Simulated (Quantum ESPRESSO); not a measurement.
SnAu (Yuanjiangite): equation of state with PBEsol

The system is SnAu (Yuanjiangite).

```xyz
4
Lattice="4.3140 0.0000 0.0000 -2.1570 3.7360 0.0000 0.0000 0.0000 5.5120" Properties=species:S:1:pos:R:3 pbc="T T T"
Au    0.0000    0.0000    2.7560
Au    0.0000    0.0000    0.0000
Sn    2.1570    1.2453    4.1340
Sn    0.0000    2.4907    1.3780
```

```json
{"Program": "Quantum ESPRESSO 7.5", "Task": "equation of state", "Functional": "PBEsol", "Potentials or basis": "GBRV 1.5 PBEsol", "Cutoff": "925 eV", "Density cutoff": "7401 eV", "k mesh": "7 × 7 × 5", "Occupations": "fermi-dirac, width 0.05 eV", "Spin": "no spin polarisation", "Mixing beta": "0.5", "Most SCF iterations": "120", "SCF threshold": "8e-10 Ry"}
```

```
Equilibrium volume                        : 22.55 Å³/atom
Bulk modulus at fixed shape and positions : 86 GPa
Pressure derivative of the bulk modulus   : 5.9
```

Energy against volume, from the lowest point:
| volume (Å³/atom) | energy (meV/atom) |
| --- | --- |
| 20.877 | 39.56 |
| 21.321 | 20.24 |
| 21.765 | 7.79 |
| 22.210 | 1.30 |
| 22.654 | 0.00 |
| 23.098 | 3.24 |
| 23.542 | 10.50 |

All runs of the series together: 10 min on 2 threads of Intel(R) Xeon(R) Platinum 8175M CPU @ 2.50GHz (Skylake/Cascade Lake), with other jobs on the host.

Caveat: the cell was scaled at fixed shape and fractional positions, which overstates the stiffness of a crystal with free parameters, most of all of layers and chains. Spin-orbit coupling is left out, which matters for the levels of Au.
